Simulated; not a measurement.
Input for the program (plane-wave DFT, PAW):

```yaml
crystal:
  lattice:
    - [3.272059084, 0.0, 0.0]
    - [-1.636029542, 2.8336862894, 0.0]
    - [0.0, 0.0, 28.1304802915]
  atoms:
    - { symbol: Mo, position: [0.0, 0.0, 0.2666147155] }
    - { symbol: Se, position: [0.3333333333, 0.6666666667, 0.3257481494] }
    - { symbol: Se, position: [0.0, 0.0, 0.4409077747] }
    - { symbol: Mo, position: [0.6666666667, 0.3333333333, 0.5] }
    - { symbol: Se, position: [0.0, 0.0, 0.5591334339] }
    - { symbol: Se, position: [0.6666666667, 0.3333333333, 0.6742930592] }
    - { symbol: Mo, position: [0.3333333333, 0.6666666667, 0.7333852845] }
basis:
  ecutwfc: 420
kpoints:
  mp_grid: { grid: [9, 9, 1] }
hamiltonian:
  xc: pbesol
scf:
  occupations: { method: gaussian, width: 0.05 }
  max_iter: 2
output:
  forces: true
  stress: true
  eigenvalues: true
efield:
  axis: 3
  dipole_correction: true
  ramp_width: 0.04
```

Run as
```bash
dft run input.yaml --threads 1 --pin off --max-ram 2560MiB --backend cpu --events-out ev --progress --plain --runs-dir out
```

All numbers below come from an electronic-structure code, DFT PBEsol, scalar-relativistic, plane waves, PAW.

From the run's log, abridged:

```
Pseudopotentials: kind: paw
Pseudopotential: Mo, paw, valence charge 14, recommended cutoff 420 eV (normal)
Pseudopotential: Se, paw, valence charge 16, recommended cutoff 420 eV (normal)
Functional definition: PBEsol
Crystal: 7 atoms, lattice volume = 260.826 Å³
Basis set: ecut = 420 eV, 5183 PW (Γ), exchange–correlation on 48×48×384 points (8 copies of the dense FFT grid, shifted against one another)
Bands: 64, of which v1, the nominal top of the filled ones, is band 53 counted from 1 (52 counted from 0)
Symmetry: 6 space group operations
Space group: P3m1 (ITA 156), of the structure as read, at distance tolerance 6.4e-5 Å
k-points: 12 of 81 (time reversal used)
Initial density: superposition of atomic densities (neutral atoms: chi_scale 0, normalization atom), corrected by the library's trained network
Initial wavefunctions: pseudopotential atomic-orbital guess
Functional: x = pbesol(κ = 0.804, μ = 0.12345679), c = pbesol(β = 0.046)
SCF iter   1: F=—  HF=-36388.812262 eV  |F-HF|=—  |Δ(HF+E_count)|=         —  Δρ=5.46e-3  dr2=5.19e-2  ethr=1.77e-3  p=-0.001 e·Å  D=-7.40e-4 V/Å  ΔV_dip=0.02 eV  dr2_dipole=3.23e-3  V_vac-E_F(+/−)=4.63/4.61 eV  ⟨swp⟩=6.3  Hψ=7488  notcnv=0
efield: sawtooth ramp at fractional position 0.9800 (placed from the atoms, in the widest stretch of the axis that holds none; the zero of the levels goes with the place), width 0.0400; the density the first Hamiltonian is built on has a dipole p = -0.001 e·Å; the dipole correction subtracts the counter field D = -7.40e-4 V/Å, which shifts the + side's vacuum level by +0.02 eV against the − side's; the planar-averaged density in the ramp window peaks in size at 4.7e-5 e/Å³
SCF iter   2: F=—  HF=-36388.818368 eV  |F-HF|=—  |Δ(HF+E_count)|=   6.11e-3  Δρ=3.03e-3  dr2=8.08e-2  ethr=4.89e-5  p=0.001 e·Å  D=5.06e-4 V/Å  ΔV_dip=-0.01 eV  dr2_dipole=3.52e-2  V_vac-E_F(+/−)=4.41/4.43 eV  ⟨swp⟩=5.5  Hψ=4756  notcnv=0
Error: did not converge after 2 iterations: dr2 = 8.08e-2 (threshold 1.00e-7), under the density mixer `msr1`, which `scf.mixing.algorithm: auto` chose by the deck's other keys (type `scf.mixing.algorithm: msr1` to keep it); raise `scf.max_iter`, which need not help a stalled SCF, or adjust the mixing (`scf.mixing`) or, under a smearing, its width (`scf.occupations.width`, in either direction: another width is another result); this SCF holds its density and magnetisation to the symmetry operations that it keeps, and cannot end on a state that breaks one of them: if the state sought breaks one, re-run with `crystal.symmetry.detect: false`, without `crystal.symmetry.time_reversal: true`, on a  ...
```

The calculation stopped without meeting its thresholds.

The run took 11 s on 1 thread of Intel(R) Xeon(R) Platinum 8259CL CPU @ 2.50GHz (Skylake/Cascade Lake) (shared host), peak memory 0.54 GiB.